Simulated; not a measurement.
An input for a plane-wave PAW code:

```yaml
crystal:
  lattice:
    - [3.9149532098, 0.0, 0.0]
    - [0.0, 3.9149532098, 0.0]
    - [0.0, 0.0, 3.9149532098]
  atoms:
    - { symbol: Fe, position: [0.0, 0.0, 0.0], spin: 3.73 }
    - { symbol: Pt, position: [0.0, 0.5, 0.5] }
    - { symbol: Pt, position: [0.5, 0.0, 0.5] }
    - { symbol: Pt, position: [0.5, 0.5, 0.0] }
basis:
  ecutwfc: 420
  ecutrho_ratio: 4
kpoints:
  mp_grid: { grid: [6, 6, 6] }
hamiltonian:
  xc: pbe
scf:
  occupations: { method: gaussian, width: 0.05 }
output:
  forces: true
  stress: true
  eigenvalues: true
  populations: true
magnetization:
  spin_polarized: true
```

Launched as:
```sh
dft run input.yaml --threads 4 --pin off --max-ram 7168MiB --backend cpu --events-out ev --progress --plain --runs-dir out
```

The chain of runs began from a cell as deposited in COD, expanded in volume.

Output, machine lines left out:

```
Pseudopotentials: kind: paw
Pseudopotential: Fe, paw, valence charge 16, recommended cutoff 420 eV (normal), Fe.paw
Pseudopotential: Pt, paw, valence charge 18, recommended cutoff 420 eV (normal), Pt.paw
Crystal: 4 atoms, lattice volume = 60.004 Å³
Basis set: ecut = 420 eV, 1189 PW (Γ), exchange–correlation on 54×54×54 points (8 copies of the dense FFT grid, shifted against one another)
Bands: 45, of which v1, the nominal top of the filled ones, is band 35 counted from 1 (34 counted from 0)
Symmetry: 48 space group operations
Space group: Pm-3m (ITA 221), of the structure as read, at distance tolerance 3.9e-5 Å
Magnetic group: BNS 221.92 (UNI 1594), of the structure as read, at distance tolerance 3.9e-5 Å
k-points: 20 of 216
Initial density: superposition of atomic densities (chi_scale 0.1, normalization cell)
Starting moments: Σ|m| = 3.73 μB on 1 of 4 sites
Initial wavefunctions: pseudopotential atomic-orbital guess
Functional: x = pbe(κ = 0.804, μ = 0.21951), c = pbe(β = 0.06672)
```

SCF trace (energy estimate counted from the last row):
```
iteration   ΔE (eV)  density residual (eV)  M (μB)
        1    -0.910                 7.10e0   3.914
        2    -0.346                 2.58e0   4.045
        3     0.040                5.07e-2   4.400
        4   3.6e-03                1.52e-2   4.605
        5   1.9e-03                3.63e-3   4.625
        6  -9.4e-04                1.05e-2   4.672
        7   2.3e-05                1.89e-4   4.668
        8   6.0e-06                5.80e-6   4.669
        9   1.0e-06                8.64e-6   4.669
       10     0.000                1.85e-7   4.669
       11     0.000                2.67e-8   4.669
       12     0.000                4.36e-9   4.669
```

```
SCF 1 converged in 12 iterations: F = -42050.300002 eV  dr2 = 4.36e-9
SCF converged after 12 iterations
Magnetization: 4.6690 μB (37.3345 up, 32.6655 down)
Absolute magnetization: 4.8258 μB (∫|ρ↑−ρ↓|, with the PAW one-centre terms)
Per-site moments (μB) at R_I (Å): [(3.37129, 1.14192), (0.44759, 1.14192), (0.44759, 1.14192), (0.44759, 1.14192)]
Free energy (F): -42050.300002 eV
E sigma→0 (E₀):  -42050.297749 eV
Entropy (-TS):   -0.004506 eV (-1.126 meV/atom)
Fermi energy:    21.164415 eV
--- Per-component energies (eV) ---
  E_band       = -690.423033
  E_kinetic    = 2254.773147
  E_local      = -6766.366776  (includes V_loc(G=0)·N_el)
  E_nonlocal   = 822.798968
  E_hartree    = 2611.947281
  E_xc         = -901.659638
  E_vxc        = -1058.173352  (∫ρ·V_xc dr)
  E_paw        = -29730.366216  (= ΣΔE_a)
  E_vpaw       = -1167.351149  (= ΣTr[D̂ρ^β])
  E_aug_tail   = 0.001431  (compensation charges beyond the density's cutoff)
  E_ewald      = -10341.423692
  E_smearing   = -0.004506  (= −TS)
--- Forces (eV/Å), atoms counted from 1 ---
  atom   1  Fe     0.00000000     0.00000000     0.00000000
  atom   2  Pt     0.00000000     0.00000000     0.00000000
  atom   3  Pt     0.00000000     0.00000000     0.00000000
  atom   4  Pt     0.00000000     0.00000000     0.00000000
--- Stress (GPa, compression-positive) ---
       -0.026424       0.000000       0.000000
        0.000000      -0.026424       0.000000
        0.000000       0.000000      -0.026424
  P = ⅓ Tr σ = -0.0264 GPa (-0.264 kbar)
--- Band table (eV; the first three rows and the last of 40) ---
  k-point 0 ↑: bands = ["-77.4319", "-77.3978", "-77.3978", "-68.5869", "-34.6124", "-34.6124", "-34.6124", "-31.8355", "-31.8355", "-31.8355", "-31.6229", "-31.6229", "-31.6229", "-31.5143", "-31.5143", "-31.5143", "11.3640", "14.1444", "14.6745", "14.6745", "14.9153", "14.9153", "14.9153", "17.3784", "17.3784", "17.3784", "18.6573", "18.6573", "20.0608", "20.0608", "20.0608", "20.3086", "20.3086", "21.0861", "21.5458", "21.5458", "21.5458", "22.7481", "22.7481", "22.7481", "29.1698", "29.1698", "30.3419", "31.8197", "31.8197"]
  k-point 1 ↑: bands = ["-77.4299", "-77.3999", "-77.3978", "-68.5869", "-34.6121", "-34.6121", "-34.6120", "-31.8240", "-31.8240", "-31.8156", "-31.6263", "-31.6263", "-31.6236", "-31.5373", "-31.5231", "-31.5231", "11.7167", "14.3656", "14.7795", "14.9330", "15.0441", "15.1183", "15.1183", "17.2018", "17.5207", "17.5207", "18.4943", "18.7010", "19.3659", "19.3659", "19.9479", "20.0408", "20.2369", "20.6193", "20.6193", "20.7892", "21.2864", "21.5466", "24.2321", "24.2321", "29.0259", "29.0460", "31.6624", "31.8179", "31.8179"]
  k-point 2 ↑: bands = ["-77.4247", "-77.4050", "-77.3978", "-68.5869", "-34.6115", "-34.6115", "-34.6113", "-31.7972", "-31.7972", "-31.7601", "-31.6368", "-31.6368", "-31.6252", "-31.5991", "-31.5409", "-31.5409", "12.6904", "14.7319", "15.0703", "15.3933", "15.5733", "15.7142", "15.7142", "16.7556", "17.8787", "17.8787", "18.0540", "18.0540", "18.0983", "18.8173", "18.9235", "19.3013", "19.6455", "19.6455", "19.7843", "20.0060", "20.3266", "21.5482", "26.3975", "26.3975", "28.2837", "28.7208", "30.6169", "30.6169", "31.3924"]
  k-point 19 ↓: bands = ["-77.1440", "-77.1440", "-77.1440", "-64.7400", "-31.6351", "-31.4853", "-31.4853", "-31.4853", "-31.2219", "-31.2219", "-31.1879", "-31.1879", "-31.1879", "-30.8284", "-30.8284", "-30.8284", "14.5856", "14.6253", "14.6253", "14.6253", "17.5127", "17.5127", "17.5127", "18.3439", "18.3439", "18.3439", "19.0545", "19.0545", "20.5708", "20.5708", "20.5708", "20.8079", "21.4690", "21.4690", "21.4690", "21.9761", "21.9761", "21.9761", "22.2120", "22.2120", "26.6499", "26.6499", "26.6499", "28.4128", "35.9490"]
--- Löwdin populations: 4 sites ---
  site symbol       q [e]    m [muB]
     0     Fe     15.3905     3.3281
     1     Pt     17.9721     0.4732
     2     Pt     17.9721     0.4732
     3     Pt     17.9721     0.4732
```

In short (PBE): pressure 0.0 GPa, gap on the mesh zero (metallic), site spin moments Fe 3.37; Pt 0.45 μB.

Run time: 2.7 s on 4 threads of Arm Neoverse V2 (shared host), peak memory 0.43 GiB.

Total energies depend on the potentials used, so only differences within one code and one set of settings carry meaning.

No spin–orbit coupling, a notable omission for heavy elements. Site moments are of spin, integrated over atomic spheres. Only parallel moments were tried, so the real magnetic order may be another. The k-mesh is coarse, so small energy differences aren't converged.
